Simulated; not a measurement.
# HfTe3: properties of a relaxed candidate, part 2 of 3

The task, for HfTe3: compute bands, density of states and charges and repeat the electronic structure at other levels of theory.

DFT PBE, scalar-relativistic, plane waves, PAW. Earlier steps stand in the parts before.

**3. Level of theory: r2SCAN**

Input file input.yaml:

```yaml
crystal:
  lattice:
    - [5.9535476185, 0.0, -0.008107408]
    - [0.0, 3.9144663648, 0.0]
    - [-0.6791673011, 0.0, 10.5722868109]
  atoms:
    - { symbol: Hf, position: [0.2689928986, 0.75, 0.161013764] }
    - { symbol: Hf, position: [0.7310071014, 0.25, 0.838986236] }
    - { symbol: Te, position: [0.4696617076, 0.75, 0.6813139908] }
    - { symbol: Te, position: [0.5303382924, 0.25, 0.3186860092] }
    - { symbol: Te, position: [0.7560445451, 0.75, 0.0494769909] }
    - { symbol: Te, position: [0.2439554549, 0.25, 0.9505230091] }
    - { symbol: Te, position: [0.9548460707, 0.75, 0.6805887992] }
    - { symbol: Te, position: [0.0451539293, 0.25, 0.3194112008] }
basis:
  ecutwfc: 500
kpoints:
  mp_grid: { grid: [6, 10, 4] }
  band_path:
    path:
      - [0.0, 0.0, 0.0]
      - [0.0, 0.5, 0.0]
      - [0.0, 0.5, 0.5]
      - [0.0, 0.0, 0.5]
      - [0.0, 0.0, 0.0]
      - [-0.5, 0.0, 0.5]
      - [-0.5, 0.5, 0.5]
      - [0.0, 0.5, 0.0]
      - [-0.5, 0.5, 0.0]
      - [-0.5, 0.0, 0.0]
      - [0.0, 0.0, 0.0]
    npoints: 14
hamiltonian:
  xc: r2scan
scf:
  occupations: { method: gaussian, width: 0.1 }
  n_extra_bands: 20
output:
  forces: true
  stress: true
  eigenvalues: true
  populations: true
  dos: { projected: true, de: 0.02, nscf_kmesh: { grid: [8, 12, 5] } }
  bader: true
  write_density: true
  write_potential: true
  elf: true
  volumetric_format: npy
```

Command:

```bash
dft run input.yaml --threads 1 --pin off --max-ram 2560MiB --backend cpu --events-out ev --progress --plain --runs-dir out
```

The log of the run:

```text
Warning: RAYON_NUM_THREADS=1 ignored (pool sized by the plan → 1); use --threads N
scf.n_extra_bands = 20 over 74 filled bands (N_el = 148.0): the run solves 94 bands
Engine: dft, aarch64-unknown-linux-gnu
Pseudopotentials: kind: paw
Pseudopotential: Hf, paw, valence charge 26, recommended cutoff 500 eV (meta_gga), Hf.paw
Pseudopotential: Te, paw, valence charge 16, recommended cutoff 500 eV (meta_gga), Te.paw
Functional definition: r2SCAN
  parameter k0 = 0.174
  parameter k1 = 0.065
  parameter a1 = 4.9479
  exchange = r2scan_x(k0 = k0, k1 = k1, a1 = a1)
  correlation = r2scan_c
Crystal: 8 atoms, lattice volume = 246.365 Å³
Basis set: ecut = 500 eV, 6227 PW (Γ), exchange–correlation on 180×120×320 points (64 copies of the dense FFT grid, shifted against one another)
Bands: 94, of which v1, the nominal top of the filled ones, is band 74 counted from 1 (73 counted from 0)
Symmetry: 4 space group operations
Space group: P21/m (ITA 11), of the structure as read, at distance tolerance 6.3e-5 Å
k-points: 84 of 240
Non-local potential: Hf, projectors of the file, l = 0: 3, l = 1: 2, l = 2: 2, l = 3: 3
Non-local potential: Te, projectors of the file, l = 0: 2, l = 1: 2, l = 2: 2, l = 3: 2
PAW form: soft (Blöchl's): semilocal exchange-correlation on the pseudo side does not see the compensation charge
PAW frozen core: Hf, regenerated for the run's functional (the file was generated under x = pbe(κ = 0.804, μ = 0.2195149727645171), c = pbe(β = 0.06672455060314922))
PAW frozen core: Te, regenerated for the run's functional (the file was generated under x = pbe(κ = 0.804, μ = 0.2195149727645171), c = pbe(β = 0.06672455060314922))
PAW one-centre angular grid: Hf, 974 points (default); XC on 160 Gauss nodes
PAW one-centre angular grid: Te, 590 points (default); XC on 160 Gauss nodes
Initial density: superposition of atomic densities (neutral atoms: chi_scale 0, normalization atom), corrected by the library's trained network
Initial wavefunctions: pseudopotential atomic-orbital guess
Functional: x = r2scan, c = r2scan; τ floored in thin density (d = 2e-4 eV/Å³)
SCF iter   1: F=—  HF=-73440.723172 eV  |F-HF|=—  |Δ(HF+E_count)|=         —  Δρ=4.70e-3  dr2=1.13e-1  dr2_τ=8.16e-2  ethr=1.77e-3  ⟨swp⟩=6.0  Hψ=29831  notcnv=0  defer=260
preconditioner: auto → LDOS  [metal: Δε(μ)=0.007 eV  Ē_g=12.551 eV  σ=0.100 eV  W_gap=0.04  n_scr=66 (ndim 8)  ℏωp=20.1 eV  f_vac=0.089  D(μ)=2.83/eV (n_scr^D=10)  β→1.0]
SCF iter   2: F=—  HF=-73440.852287 eV  |F-HF|=—  |Δ(HF+E_count)|=   1.29e-1  Δρ=3.87e-3  dr2=3.66e-2  dr2_τ=3.67e-3  ethr=7.62e-5  ⟨swp⟩=3.0  Hψ=17028  notcnv=0  defer=1102
SCF iter   3: F=—  HF=-73440.801967 eV  |F-HF|=—  |Δ(HF+E_count)|=   5.03e-2  Δρ=1.70e-3  dr2=1.24e-2  dr2_τ=1.82e-3  ethr=2.47e-5  ⟨swp⟩=3.0  Hψ=14760  notcnv=0  defer=1102
SCF iter   4: F=—  HF=-73440.796171 eV  |F-HF|=—  |Δ(HF+E_count)|=   5.80e-3  Δρ=4.11e-4  dr2=1.21e-3  dr2_τ=7.19e-5  ethr=8.40e-6  ⟨swp⟩=2.0  Hψ=13024  notcnv=0  defer=1102
SCF iter   5: F=—  HF=-73440.796163 eV  |F-HF|=—  |Δ(HF+E_count)|=   7.37e-6  Δρ=1.44e-4  dr2=8.31e-5  dr2_τ=3.68e-6  ethr=8.14e-7  ⟨swp⟩=2.5  Hψ=12593  notcnv=0  defer=1102
SCF iter   6: F=—  HF=-73440.796118 eV  |F-HF|=—  |Δ(HF+E_count)|=   4.51e-5  Δρ=3.35e-5  dr2=3.73e-6  dr2_τ=2.71e-7  ethr=5.61e-8  ⟨swp⟩=2.0  Hψ=13753  notcnv=0  defer=1102
SCF iter   7: F=—  HF=-73440.796120 eV  |F-HF|=—  |Δ(HF+E_count)|=   1.42e-6  Δρ=1.11e-5  dr2=3.81e-7  dr2_τ=2.02e-8  ethr=2.52e-9  ⟨swp⟩=2.0  Hψ=10966  notcnv=0  defer=1102
SCF iter   8: F=-73440.796120 eV  HF=-73440.796120 eV  |F-HF|=1.91e-8  |Δ(HF+E_count)|=   2.29e-7  Δρ=3.00e-6  dr2=1.88e-8  dr2_τ=1.13e-9  ethr=6.76e-11  ⟨swp⟩=16.1  Hψ=66331  notcnv=0
SCF 1 converged in 8 iterations: F = -73440.796120 eV  dr2 = 1.88e-8
NSCF: frozen V_eff on 141 k-points
NSCF: frozen V_eff on 147 k-points
SCF converged after 8 iterations
Free energy (F): -73440.796120 eV
Harris-Foulkes:  -73440.796120 eV  (|F-HF|=1.91e-8)
Internal energy: -73440.781314 eV  (E = F + TS)
E sigma→0 (E₀):  -73440.788717 eV
Entropy (-TS):   -0.014806 eV (-1.851 meV/atom)
Fermi energy:    10.249718 eV
--- Per-component energies (eV) ---
  E_band       = -1931.525166
  E_kinetic    = 1923.197513
  E_local      = -24141.437324  (includes V_loc(G=0)·N_el)
  E_nonlocal   = -4360.375541
  E_hartree    = 12664.367153
  E_xc         = -1256.052134
  E_vxc        = -1253.379282  (∫ρ·V_xc dr)
  E_paw        = -42019.398531  (= ΣΔE_a)
  E_vpaw       = 502.592821  (= ΣTr[D̂ρ^β])
  E_aug_tail   = -0.000227  (compensation charges beyond the density's cutoff)
  E_vtau       = 69.151218  (kinetic-family band-sum trace: ∫τ·v_τ [+ j·A + Jᵃ·Aᵃ] dr)
  E_ewald      = -16253.434400
  E_core_change = 2.352176  (= ΣΔE_core)
  E_smearing   = -0.014806  (= −TS)
  E_closure    = 0.000000  (closes the sum)
  Σ components = -73440.796120   (vs F -73440.796120, Δ=0.00e0)
--- Forces (eV/Å), atoms counted from 1 ---
  atom   1  Hf     0.00012634     0.00000000     0.02813195
  atom   2  Hf    -0.00012634     0.00000000    -0.02813195
  atom   3  Te     0.19106340     0.00000000     0.03272907
  atom   4  Te    -0.19106340     0.00000000    -0.03272907
  atom   5  Te     0.00186088     0.00000000    -0.14962584
  atom   6  Te    -0.00186088     0.00000000     0.14962584
  atom   7  Te    -0.20693773     0.00000000     0.02705563
  atom   8  Te     0.20693773     0.00000000    -0.02705563
  max |Σ_I F_I| component: 2.78e-17 eV/Å
--- Stress (GPa, compression-positive) ---
       -0.837129       0.000000      -0.057805
        0.000000      -0.111190       0.000000
       -0.057805       0.000000      -0.709778
  P = ⅓ Tr σ = -0.5527 GPa (-5.527 kbar)
--- Band table (eV; the first three rows and the last of 84) ---
  k-point 0: bands = ["-54.0317", "-54.0317", "-27.2503", "-27.2502", "-27.1447", "-27.1447", "-27.1304", "-27.1302", "-27.1036", "-27.1035", "-27.0974", "-27.0974", "-27.0749", "-27.0748", "-26.9558", "-26.9554", "-26.9484", "-26.9483", "-26.9471", "-26.9467", "-26.9405", "-26.9403", "-26.8800", "-26.8774", "-26.8738", "-26.8670", "-26.8669", "-26.8617", "-26.8559", "-26.8558", "-26.8517", "-26.8501", "-22.0244", "-22.0182", "-21.9783", "-21.9771", "-21.9742", "-21.9708", "-2.8881", "-2.5880", "-2.4947", "-2.4895", "-2.4889", "-2.4816", "-2.4784", "-2.4782", "-2.4734", "-2.4716", "-2.4710", "-2.4670", "-2.4664", "-2.4591", "-2.4587", "-2.3642", "-1.4490", "-0.2296", "0.5126", "0.6430", "4.4783", "4.7322", "5.6043", "5.7172", "6.4556", "8.0425", "8.1791", "8.2267", "8.7273", "9.2270", "9.3186", "9.6653", "10.0000", "10.1229", "10.6273", "10.8666", "11.1159", "11.5296", "12.8406", "13.0397", "13.0987", "13.4974", "13.8043", "13.8448", "14.0736", "14.2532", "14.4026", "14.7989", "15.1050", "15.3571", "15.8035", "16.6252", "17.3792", "17.6340", "17.6702", "18.3659"]
  k-point 1: bands = ["-54.0317", "-54.0317", "-27.2503", "-27.2502", "-27.1447", "-27.1447", "-27.1304", "-27.1302", "-27.1036", "-27.1035", "-27.0974", "-27.0974", "-27.0749", "-27.0748", "-26.9559", "-26.9553", "-26.9484", "-26.9482", "-26.9471", "-26.9467", "-26.9405", "-26.9403", "-26.8800", "-26.8774", "-26.8738", "-26.8670", "-26.8669", "-26.8617", "-26.8559", "-26.8558", "-26.8517", "-26.8501", "-22.0244", "-22.0182", "-21.9783", "-21.9771", "-21.9742", "-21.9708", "-2.8518", "-2.6164", "-2.4939", "-2.4895", "-2.4889", "-2.4816", "-2.4784", "-2.4782", "-2.4734", "-2.4716", "-2.4710", "-2.4670", "-2.4664", "-2.4591", "-2.4587", "-2.4013", "-1.4113", "-0.2310", "0.5147", "0.6406", "4.4470", "4.7217", "5.4058", "5.7258", "6.9124", "8.0095", "8.1494", "8.2406", "8.7586", "8.9358", "9.3501", "9.6949", "10.0164", "10.1046", "10.5544", "10.8321", "10.9065", "11.7265", "12.9097", "13.0356", "13.0869", "13.4709", "13.8307", "13.8941", "14.1930", "14.2015", "14.5101", "14.9325", "15.1038", "15.3621", "15.7896", "16.5717", "17.0060", "17.6469", "17.8648", "18.4288"]
  k-point 2: bands = ["-54.0317", "-54.0317", "-27.2503", "-27.2502", "-27.1447", "-27.1447", "-27.1304", "-27.1302", "-27.1036", "-27.1035", "-27.0974", "-27.0974", "-27.0749", "-27.0748", "-26.9559", "-26.9553", "-26.9484", "-26.9482", "-26.9471", "-26.9467", "-26.9405", "-26.9403", "-26.8800", "-26.8774", "-26.8738", "-26.8670", "-26.8669", "-26.8617", "-26.8559", "-26.8558", "-26.8517", "-26.8501", "-22.0244", "-22.0182", "-21.9783", "-21.9771", "-21.9742", "-21.9708", "-2.7930", "-2.6720", "-2.4929", "-2.4894", "-2.4889", "-2.4816", "-2.4784", "-2.4782", "-2.4734", "-2.4716", "-2.4710", "-2.4670", "-2.4664", "-2.4591", "-2.4587", "-2.4316", "-1.3758", "-0.2325", "0.5169", "0.6381", "4.4223", "4.6872", "5.3121", "5.7333", "7.3761", "7.9811", "8.1279", "8.2475", "8.7892", "8.7940", "8.9505", "9.9413", "10.0485", "10.0707", "10.4380", "10.7974", "10.8204", "11.8135", "12.9970", "13.0112", "13.0672", "13.4492", "13.8874", "13.9703", "14.1230", "14.3264", "14.6171", "14.9825", "15.1027", "15.3642", "15.9190", "16.2028", "17.4357", "17.5029", "17.6018", "18.3254"]
  k-point 83: bands = ["-54.0307", "-54.0307", "-27.1949", "-27.1949", "-27.1493", "-27.1493", "-27.1317", "-27.1317", "-27.1159", "-27.1159", "-27.1135", "-27.1135", "-27.0958", "-27.0958", "-26.9559", "-26.9559", "-26.9499", "-26.9499", "-26.9429", "-26.9429", "-26.9370", "-26.9370", "-26.8775", "-26.8775", "-26.8689", "-26.8689", "-26.8669", "-26.8669", "-26.8553", "-26.8553", "-26.8485", "-26.8485", "-22.0380", "-22.0380", "-22.0070", "-22.0070", "-21.9647", "-21.9647", "-2.5012", "-2.5012", "-2.4895", "-2.4895", "-2.4790", "-2.4790", "-2.4776", "-2.4776", "-2.4716", "-2.4716", "-2.4664", "-2.4664", "-2.4631", "-2.4631", "-1.2570", "-1.2570", "-0.5121", "-0.5121", "-0.4913", "-0.4913", "5.0536", "5.0536", "6.4382", "6.4382", "6.6874", "6.6874", "7.8160", "7.8160", "8.2192", "8.2192", "8.4686", "8.4686", "8.8620", "8.8620", "9.3598", "9.3598", "10.0986", "10.0986", "12.7797", "12.7797", "13.2832", "13.2832", "13.5929", "13.5929", "14.1688", "14.1688", "15.0807", "15.0807", "15.4640", "15.4640", "15.9299", "15.9299", "17.3112", "17.3112", "17.7786", "17.7786"]
--- Löwdin populations: 8 sites ---
  site symbol       q [e]
     0     Hf     25.5824
     1     Hf     25.5824
     2     Te     16.0297
     3     Te     16.0297
     4     Te     16.1332
     5     Te     16.1332
     6     Te     16.0360
     7     Te     16.0360
  spilling = 0.002955 (of n_electrons = 148.000000)
--- Bader charges: 8 sites ---
  site symbol  charge [e]  shift [e]
     0     Hf      1.7691     0.0003
     1     Hf      1.7691     0.0003
     2     Te     -0.4677     0.0001
     3     Te     -0.4677     0.0001
     4     Te     -0.8293     0.0001
     5     Te     -0.8293     0.0001
     6     Te     -0.4721     0.0001
     7     Te     -0.4721     0.0001
  estimated error of the sums over rays = 5.4e-4 e
```

It took 14 min on 1 thread of Arm Neoverse V1, shared host; peak memory 2 GiB.

Per atom:

```csv
atom,Löwdin electrons,Bader charge (e),Bader volume (Å³)
Hf1,25.58,+1.77,15.0
Hf2,25.58,+1.77,15.0
Te3,16.03,-0.47,37.3
Te4,16.03,-0.47,37.3
Te5,16.13,-0.83,33.3
Te6,16.13,-0.83,33.3
Te7,16.04,-0.47,37.6
Te8,16.04,-0.47,37.6
```

The Löwdin counts miss 0.44 of the 148 electrons, which the atomic orbitals do not span, so they are no charges.

bands.tsv at the labelled points (eV, zero at the Fermi level; the bands nearest the Fermi level):

```
point  band 71  band 72  band 73  band 74  band 75  band 76  band 77  band 78
    Γ    -0.25    -0.13     0.38     0.62     0.87     1.28     2.59     2.79
    Z    -1.86    -1.86    -0.99    -0.99     2.27     2.27     3.08     3.08
    D    -1.94    -1.94    -1.01    -1.01     2.32     2.32     3.19     3.19
    B    -0.20    -0.18     0.19     0.55     0.57     1.56     2.75     2.76
    Γ    -0.25    -0.13     0.38     0.62     0.87     1.28     2.59     2.79
    A    -1.06    -1.05    -0.21    -0.19    -0.02    -0.02     1.39     1.44
    E    -1.39    -1.39    -0.89    -0.89    -0.15    -0.15     2.53     2.53
    Z    -1.86    -1.86    -0.99    -0.99     2.27     2.27     3.08     3.08
   C2    -1.39    -1.39    -0.97    -0.97    -0.16    -0.16     2.45     2.45
   Y2    -1.13    -1.13     0.06     0.07     0.22     0.24     1.37     1.41
    Γ    -0.25    -0.13     0.38     0.62     0.87     1.28     2.59     2.79
```

Counts of states by energy window (eV from the Fermi level), total and by projection:

```csv
from,to,total,Hf 6s,Hf 5d,Te 5p
-8,-7,0.00,0.00,0.00,0.00
-7,-6,0.00,0.00,0.00,0.00
-6,-5,1.70,0.12,0.13,1.35
-5,-4,4.94,0.37,0.47,3.78
-4,-3,4.81,0.10,0.63,3.82
-3,-2,7.43,0.09,1.32,5.71
-2,-1,8.36,0.05,1.72,6.28
-1,0,4.54,0.02,0.94,3.40
0,1,1.70,0.01,0.33,1.23
1,2,2.18,0.03,1.16,0.82
2,3,6.98,0.16,4.44,1.65
3,4,8.22,0.48,4.27,2.57
4,5,5.90,0.44,2.25,2.19
5,6,4.05,0.68,0.60,1.12
```

Below -8 eV lie 116 or so more states.

Density in a lattice plane of the grid's cell (edges 5.95 and 10.59 Å, at 0.250 of the third edge), which holds Hf and Te.

Values in e/Å³, 12 rows by 6 columns:
```
 0.25  4.71  2.83  0.21  1.18  0.76
 0.13  0.27  0.23  0.14 18.34  6.76
 0.08  0.03  0.04  0.11  0.72  0.30
 0.07  0.02  0.04  0.08  0.06  0.07
 0.03  0.01  0.02  0.03  0.02  0.02
 0.04  0.03  0.02  0.04  0.03  0.02
 0.50  0.32  0.13  0.51  0.28  0.10
11.60  1.71  0.40 13.54  1.07  0.32
 1.65  0.52  0.30  1.97  0.39  0.20
 0.12  0.13  0.12  0.14  0.06  0.05
 0.05  0.20  0.22  0.05  0.05  0.06
 0.13  1.89  1.86  0.13  0.10  0.10
```
Columns run along the first of these edges and rows up along the second, over one cell in 6 and 12 even steps from the bottom left corner. Atoms in the plane (fractional): Hf at (0.73, 0.84), Te at (0.53, 0.32), Te at (0.24, 0.95), Te at (0.05, 0.32).

ELF in the same plane.

Ten even steps from ' ' (0.01) to '@' (0.83):
```
##**::    --####..  ....  ::
%%%%++::::**@@**..++%%%%--..
==%%%%####%%##..--@@@@@@##..
..::--====::..  ::%%@@@@++  
..          ......::--::....
..          ..::..      ..::
              ....      ....
                            
                            
::==--..    ..::--::        
@@@@@@**::--##@@@@@@++  ::##
##******==********####::++##
    --++++++--    ==**==**++
    ::==++==::    --**++**==
====++++==++++====++++==**++
######==--++######++::..--**
::--::::::::----::        ..
  ..==****++..              
  ==********++..    ......  
--**==::::==**--....::::....
```
Columns run along the first of these edges and rows up along the second, over one cell in 14 and 20 even steps from the bottom left corner. Atoms in the plane (fractional): Hf at (0.73, 0.84), Te at (0.53, 0.32), Te at (0.24, 0.95), Te at (0.05, 0.32).

Both are smooth fields of the valence electrons: close to the nuclei they are not physical.

Outside the cores ELF peaks at 0.82 beside Te, off the lines to its neighbours, 1.4 Å from Te; 0.80 on the Te–Hf line, 1.4 Å from Te; 0.53 on the Te–Te line, 1.2 Å from Te.

(Continued in part 3 of 3.)
